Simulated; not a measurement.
Computed with DFT PBE, scalar-relativistic, plane waves, PAW. All cells share a 420 eV cutoff and Γ-centred k meshes spaced at most 0.3 Å⁻¹ (0.19 for metals, 2π included).

All energies are static (0 K, no zero-point motion). Only the structures computed here compete, so a lower one can exist. For metals, differences of a few meV/atom aren't resolved. Spin–orbit coupling is left out. No run is spin-polarised.

4 distinct structures were compared, and only named types are asked about.

Which is lower for As₂Ir, the CaC2 or the rutile structure, and by how much?

The rutile structure, by 422 meV/atom. It takes 20.6 Å³/atom against 17.1.

Run times: 6 of the runs behind this (PBE cell relaxation) needed 3.1 s to 4.2 min of wall time each (median 2.6 min), on 1 to 4 threads of various Arm Neoverse and Intel Xeon processors (where recorded). Some shared hosts; development build.
